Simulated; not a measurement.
Write the native input for the program that does the following.

- Task: band structure
- Functional: revPBE
- Potentials or basis: built-in PAW
- Cutoff: 420 eV (not typed: the program's choice for these potentials)
- k mesh: 8 × 8 × 8
- Occupations: fermi-dirac, width 0.05 eV
- Spin: collinear spin, ferromagnetic start
- Starting moments: [4.0, 4.0, 4.0, 0.0] μB
- Path: [["G", "X", "W", "K", "G", "L", "U", "W", "L", "K"], ["U", "X"]]
- Points for each segment of the path: 14

Mn3Si:

```
CELL_PARAMETERS angstrom
0.00000 2.86100 2.86100
2.86100 0.00000 2.86100
2.86100 2.86100 0.00000
ATOMIC_POSITIONS crystal
Mn 0.75000 0.75000 0.75000
Mn 0.25000 0.25000 0.25000
Mn 0.50000 0.50000 0.50000
Si 0.00000 0.00000 0.00000
```

These files were run (other wordings do the same):

input.yaml

```yaml
crystal:
  lattice:
    - [0.0, 2.861, 2.861]
    - [2.861, 0.0, 2.861]
    - [2.861, 2.861, 0.0]
  atoms:
    - { symbol: Mn, position: [0.75, 0.75, 0.75], spin: 4.0 }
    - { symbol: Mn, position: [0.25, 0.25, 0.25], spin: 4.0 }
    - { symbol: Mn, position: [0.5, 0.5, 0.5], spin: 4.0 }
    - { symbol: Si, position: [0.0, 0.0, 0.0] }
hamiltonian:
  xc: revpbe
  pseudopotentials: { kind: paw }
magnetization:
  spin_polarized: true
kpoints:
  mp_grid: { grid: [8, 8, 8] }
  band_path:
    path:
      - [[0.0, 0.0, 0.0], [0.5, 0.0, 0.5], [0.5, 0.25, 0.75], [0.375, 0.375, 0.75], [0.0, 0.0, 0.0], [0.5, 0.5, 0.5], [0.625, 0.25, 0.625], [0.5, 0.25, 0.75], [0.5, 0.5, 0.5], [0.375, 0.375, 0.75]]
      - [[0.625, 0.25, 0.625], [0.5, 0.0, 0.5]]
    npoints: 14
scf:
  occupations: { method: fermi_dirac, width: 0.05 }
  n_extra_bands: 10
output:
  forces: true
  stress: true
  eigenvalues: true
  fatbands: true
```

Potentials or basis: built-in PAW.

The run is started by

```bash
$ dft run input.yaml --threads 2 --pin off --max-ram 5632MiB --backend cpu --events-out ev --progress --plain --runs-dir out
```

Results of the run:

| Quantity | Value |
| --- | --- |
| Pressure | -4.5 GPa |
| Band gap on the k mesh | none (metal or under the smearing width) |
| Net moment | 1.00 μB per cell |
| Absolute moment | 4.69 μB per cell |
| Site moments | Mn -0.86, +2.64; Si +0.04 μB |

Caveat: the PAW data sets come from PBE, with cores solved anew for the run's functional, which leaves a small shift of forces and pressure; the starting moments weren't kept.

It took 7.3 s on 2 threads of Intel(R) Xeon(R) 6975P-C (Granite Rapids), with other jobs on the host, peak memory 0.48 GiB.
